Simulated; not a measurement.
# KNbO3: the cost of one run

Method: DFT PBE, scalar-relativistic, plane waves, PAW.

## (1) The system as given

It takes space group Pm-3m (No. 221, cubic). The conventional cell has a = 4.029 Å, b = 4.029 Å, c = 4.029 Å, α = 90.00°, β = 90.00°, γ = 90.00°. Around K (site symmetry m-3m) lie 12 O at 2.85 Å. Nb (site symmetry m-3m) has 6 O at 2.01 Å as nearest neighbours. O (site symmetry 4/mmm) is surrounded by 2 Nb at 2.01 Å and 4 K at 2.85 Å.

Coordinates:

```cif
data_structure
_symmetry_space_group_name_H-M 'Pm-3m'
_symmetry_Int_Tables_number 221
_cell_length_a 4.0292
_cell_length_b 4.0292
_cell_length_c 4.0292
_cell_angle_alpha 90.000
_cell_angle_beta 90.000
_cell_angle_gamma 90.000
_cell_volume 65.41
loop_
_atom_site_label
_atom_site_type_symbol
_atom_site_symmetry_multiplicity
_atom_site_Wyckoff_symbol
_atom_site_fract_x
_atom_site_fract_y
_atom_site_fract_z
_atom_site_occupancy
K1 K 1 a 0.00000 0.00000 0.00000 1
Nb1 Nb 1 b 0.50000 0.50000 0.50000 1
O1 O 3 c 0.00000 0.50000 0.50000 1
```

The moments start at Nb 1.00 μB.

## (2) First run, at the start cell

The input, input.yaml:

```yaml
crystal:
  lattice:
    - [4.02918278, 0.0, 0.0]
    - [0.0, 4.02918278, 0.0]
    - [0.0, 0.0, 4.02918278]
  atoms:
    - { symbol: K, position: [0.0, 0.0, 0.0] }
    - { symbol: Nb, position: [0.5, 0.5, 0.5], spin: 1.0 }
    - { symbol: O, position: [0.0, 0.5, 0.5] }
    - { symbol: O, position: [0.5, 0.0, 0.5] }
    - { symbol: O, position: [0.5, 0.5, 0.0] }
basis:
  ecutwfc: 420
  ecutrho_ratio: 4
kpoints:
  mp_grid: { grid: [8, 8, 8] }
hamiltonian:
  xc: pbe
scf:
  occupations: { method: gaussian, width: 0.05 }
output:
  forces: true
  stress: true
  eigenvalues: true
  populations: true
magnetization:
  spin_polarized: true
```

Command:

```console
dft run input.yaml --threads 4 --pin off --max-ram 10240MiB --backend cpu --events-out ev --progress --plain --runs-dir out
```

Q: Estimate wall time and peak memory on 4 threads of AMD EPYC (Zen 3), shared host.

About 4.6 s, with a peak of 0.46 GiB.
